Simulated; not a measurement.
Crystal: SiO2.

```
CELL_PARAMETERS angstrom
5.06052 0.00000 0.00000
-2.53026 4.38254 0.00000
0.00000 0.00000 5.54135
ATOMIC_POSITIONS crystal
Si 0.50000 0.00000 0.00000
Si 0.50000 0.50000 0.66667
Si 0.00000 0.50000 0.33333
O 0.20861 0.79139 0.16667
O 0.20861 0.41721 0.50000
O 0.41721 0.20861 0.83333
O 0.79139 0.20861 0.16667
O 0.79139 0.58279 0.50000
O 0.58279 0.79139 0.83333
```

The cell comes from a database or a generator and needn't be the stable form of this composition.

Base run:

- Program: an electronic-structure code
- Functional: HSE06
- Potentials or basis: built-in PAW
- Cutoff: 420 eV
- Density cutoff: 1680 eV
- k mesh: 6 × 6 × 4
- Occupations: fixed
- Spin: no spin polarisation

Its results: band gap on the k mesh 7.51 eV, indirect (least direct gap 7.70 eV); largest force 0.017 eV/Å.

Question: The run is repeated on the same cell with these changes: functional from HSE06 to PBE0; level from hse06 to pbe0. What comes out?

Answer: Band gap on the k mesh 8.27 eV, indirect (least direct gap 8.47 eV); largest force 0.022 eV/Å.

Caveats: the PAW data sets come from PBE, with cores solved anew for the run's functional, which leaves a small shift of forces and pressure.

Not every run made on this cell is shown here.

Wall times with 9 atoms in the input: PBE0 band structure, 72 s; HSE06 band structure, 86 s. They ran on one NVIDIA H100 GPU, with 2 threads of AMD EPYC 7R13 (Zen 3). Each time covers all that its run computed. The hosts were shared, and the program was a development build.
